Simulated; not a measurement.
GaP:

```
Ga P
1.0
     3.84172    0.00000    0.00000
    -1.92086    3.32703    0.00000
     0.00000    0.00000    6.33293
Ga P
2 2
Cartesian
  0.0000 2.2180 0.0003
  1.9209 1.1090 3.1668
  0.0000 2.2180 2.3682
  1.9209 1.1090 5.5346
```

Measurements of this composition are mostly on another form, of space group No. 216.

Program: an electronic-structure code. Alike in all runs: task band structure; potentials or basis built-in PAW; no spin polarisation; cell as given; k mesh 4 × 4 × 2; smearing fermi-dirac 0.05 eV; the mesh is coarse, so values aren't converged.

Question: Order these runs on this cell by their band gap on the k mesh, lowest first.
A. level HSE03; cutoff (eV) 420
B. level r2SCAN0; cutoff (eV) 500
C. level B3LYP; cutoff (eV) 420
D. level HSE06; cutoff (eV) 420
E. level PBE0; cutoff (eV) 420

Answer: A (2.01 eV), D (2.20 eV), C (2.60 eV), E (2.89 eV), B (3.06 eV).

Caveats: all runs use coarse meshes.

Time and hardware: 5 timed runs behind this (inputs of 4 atoms) took 6.1 to 11 min of wall time each (median 8.5 min), on 2 threads of Intel Xeon at 2.5 GHz (Skylake/Cascade Lake). The hosts were shared, so the times are rough. The program was a development build.
